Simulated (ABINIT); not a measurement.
K2S in ABINIT: the effect of functional

K2S:

```
CELL_PARAMETERS angstrom
0.00000 3.70694 3.70694
3.70694 0.00000 3.70694
3.70694 3.70694 0.00000
ATOMIC_POSITIONS crystal
K 0.25000 0.25000 0.25000
K 0.75000 0.75000 0.75000
S 0.00000 0.00000 0.00000
```

The cell is a database's computed one.

Alike in all runs:

* Program: ABINIT 10.8.3 (patched build)
* Task: single point
* Potentials or basis: SPMS NC PBE v1.0
* Cutoff: 490 eV
* k mesh: 4 × 4 × 4
* Occupations: fixed
* Spin: no spin polarisation

```csv
functional,gap on the mesh (eV),pressure (GPa)
PBEsol,2.27,-0.6
PBE,2.37,0.3
HSE06,3.26,0.0
PBE0,?,?
```

Question: What does the run with functional PBE0 give?

Answer: gap on the mesh 4.00 eV; pressure 0.0 GPa.

Caveats: the potentials were made for another functional, which shifts forces and pressure (some runs); Libxc's HSE differs a little from that of other programs (some runs).

A k mesh can miss the band edges.

Wall-clock times with 3 atoms in the input: PBE single point, 2.3 s; PBEsol single point, 2.4 s; PBE0 single point, 9.2 min; HSE06 single point, 9.4 min. They ran on 8 MPI ranks of Arm Neoverse V2. This isn't a like-for-like benchmark. The hosts were shared with other jobs.
